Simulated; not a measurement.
The cell is COD entry 2310294, as deposited and not checked against the literature; nothing was relaxed. The listed cell was then made from it by scaling, straining or moving an atom.

An input for GdCu: DFT, PBE, all-electron LAPW, scalar-relativistic.

```yaml
crystal:
  lattice:
    - [3.5251927289, 0.0, 0.0]
    - [0.0, 3.5251927289, 0.0]
    - [0.0, 0.0, 3.5251927289]
  atoms:
    - { symbol: Gd, position: [0.5, 0.5, 0.5], spin: 7.0 }
    - { symbol: Cu, position: [0.0, 0.0, 0.0] }
magnetization:
  spin_polarized: true
kpoints:
  mp_grid: { grid: [9, 9, 9] }
scf:
  occupations: { method: fermi_dirac, width: 0.08 }
hamiltonian:
  xc: pbe
  pseudopotentials: { kind: all_electron, lapw: { basis_error: 0.001 } }
output:
  forces: true
  stress: true
  eigenvalues: true
```

The results part of the log:

```
SCF 1 converged in 14 iterations: F = -351728.024049 eV  dr2 = 7.76e-9
SCF converged after 14 iterations
Magnetization: 7.0920 μB (30.0460 up, 22.9540 down)
Absolute magnetization: 7.1131 μB (∫|ρ↑−ρ↓|)
Spin contamination: 0.0237 ħ² per cell (⟨S²⟩ above its minimum at these occupations)
Per-site moments (μB) at R_I (Å): [(7.018124260054304, 1.5843040277124805), (0.0053161251548843325, 1.468602383259258)]
Free energy (F): -351728.024049 eV
Harris-Foulkes:  -351728.024049 eV  (|F-HF|=1.54e-8)
Internal energy: -351727.988522 eV  (E = F + TS)
E sigma→0 (E₀):  -351728.006285 eV
Entropy (-TS):   -0.035527 eV (-17.763 meV/atom)
Fermi energy:    15.270029 eV
--- Per-component energies (eV) ---
  E_band       = -3138.565854
  E_kinetic    = 379180.993308
  E_xc         = -8644.977648
  E_electrostatic = -722264.004183  (all electrons and nuclei)
  E_smearing   = -0.035527  (= −TS)
  E_closure    = 0.000000  (closes the sum)
  E_atoms      = -351709.711270  (free atoms, spherical and without spin; not in F)
  Σ components = -351728.024049   (vs F -351728.024049, Δ=0.00e0)
  Basis errors (estimates in eV, not in F): energy 2.6e-4 per atom: plane waves 2.1e-4 (1.1e-4 summed), levels above the bands 2.1e-36, relativity 1.2e-7, radial functions 5.6e-5, core shells 1.5e-7; eigenvalues (radial functions only) 1.6e-6; not estimated: angular momenta, meshes, grids; target (lapw.basis_error) 1.0e-3; muffin-tin radii Cu 1.469 Å, Gd 1.584 Å
--- Forces (eV/Å), atoms counted from 1 ---
  atom   1  Gd    -0.00000000     0.00000000    -0.00000000
  atom   2  Cu     0.00000000     0.00000000     0.00000000
  max |Σ_I F_I| component: 8.07e-30 eV/Å
--- Stress (GPa, compression-positive) ---
       -0.684212       0.000000       0.000000
        0.000000      -0.684212       0.000000
        0.000000       0.000000      -0.684212
  P = ⅓ Tr σ = -0.6842 GPa (-6.842 kbar)
--- Band table (eV; the first three rows and the last of 70) ---
  k-point 0 ↑: bands = ["-256.5170", "-256.5170", "-256.5170", "-128.0669", "-128.0669", "-128.0480", "-128.0480", "-128.0480", "-97.4460", "-54.8117", "-54.8117", "-54.8117", "-29.8460", "-7.0701", "-7.0701", "-7.0701", "8.8448", "10.7486", "10.7486", "10.7486", "10.7541", "10.7541", "10.7541", "10.7949", "11.7487", "11.7487", "12.4883", "12.4883", "12.4883", "15.4612", "15.4612", "19.9684", "19.9684", "19.9684", "21.4050", "21.4050"]
  k-point 1 ↑: bands = ["-256.5170", "-256.5170", "-256.5170", "-128.0669", "-128.0669", "-128.0480", "-128.0480", "-128.0480", "-97.4460", "-54.8118", "-54.8117", "-54.8117", "-29.8426", "-7.1299", "-7.0652", "-7.0652", "9.0534", "10.7328", "10.7404", "10.7483", "10.7483", "10.7588", "10.7588", "10.7880", "11.8090", "11.8179", "12.4885", "12.4885", "12.5046", "15.4465", "15.5006", "19.1554", "19.1554", "19.9679", "20.7519", "22.3381"]
  k-point 2 ↑: bands = ["-256.5170", "-256.5170", "-256.5170", "-128.0669", "-128.0669", "-128.0480", "-128.0480", "-128.0480", "-97.4460", "-54.8120", "-54.8117", "-54.8117", "-29.8342", "-7.2778", "-7.0527", "-7.0527", "9.6405", "10.6983", "10.7134", "10.7421", "10.7421", "10.7708", "10.7769", "10.7769", "11.9609", "11.9780", "12.4905", "12.4905", "12.5455", "15.3595", "15.4055", "18.0958", "18.0958", "19.9667", "19.9995", "23.7783"]
  k-point 34 ↓: bands = ["-250.5918", "-250.5918", "-250.5918", "-122.1915", "-122.1915", "-122.1832", "-122.1832", "-122.1832", "-97.4429", "-54.8100", "-54.8100", "-54.8100", "-26.6748", "-5.2149", "-5.2126", "-5.2126", "12.2875", "12.3358", "12.3358", "12.7135", "12.7135", "13.5688", "14.0143", "14.0143", "15.3846", "15.8911", "15.8911", "15.8928", "16.0017", "16.0153", "16.0153", "18.0074", "21.6056", "21.6056", "21.9273", "23.9644"]
```

Cost: the run behind this (2 atoms in its input) took 23 s of wall time on one thread (processor not recorded). The program was a development build.
